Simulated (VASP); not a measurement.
A run of VASP 6.6.1 is set up as follows.

File INCAR:

```
PREC     = Accurate       # precision mode
ENCUT    = 520            # plane-wave cutoff, eV
EDIFF    = 1E-7           # SCF threshold, eV
ISMEAR   = 0              # smearing method
SIGMA    = 0.01           # smearing width, eV
LREAL    = F              # projectors in reciprocal space
LASPH    = T              # aspherical terms in the spheres
NELM     = 100            # most SCF steps
ALGO     = Normal         # electronic algorithm
ISIF     = 2              # what is computed and relaxed
LWAVE    = F              # write WAVECAR
LCHARG   = F              # write CHGCAR
GGA      = PE             # functional
NBANDS   = 19             # bands
```

KPOINTS

```
Automatic mesh
0
Gamma
  6 6 6
```

File POSCAR:

```
CaF2
1.0
    0.0000000000      2.7310000000      2.7310000000
    2.7310000000      0.0000000000      2.7310000000
    2.7310000000      2.7310000000      0.0000000000
Ca F
1 2
Direct
    0.0000000000      0.0000000000      0.0000000000
    0.2500000000      0.2500000000      0.2500000000
    0.7518308312      0.7481691688      0.7518308312
```

Potentials or basis: VASP PAW PBE potentials, release 64 (Ca_sv, F).

The run is started by

```console
$ cat potpaw_PBE.64/Ca_sv/POTCAR potpaw_PBE.64/F/POTCAR > POTCAR
$ mpirun -np 1 vasp_std > vasp.out
```

What does it give for the largest force?

0.048 eV/Å.

What does it give for the pressure?

2.5 GPa.

What does it give for the band gap on the k mesh?

7.28 eV, indirect (least direct gap 7.53 eV).

Forces in eV/Å, atoms in the order of the input:
```
Ca   0.000  0.023  0.000
F    0.000  0.025  0.000
F    0.000 -0.048  0.000
```

A k mesh can miss the band edges.

The PBE single point behind this (3 atoms in its input) took 55 s of wall time on one MPI rank of AMD EPYC 7R43 (Zen 3). The host was shared with other jobs, which can slow a run.
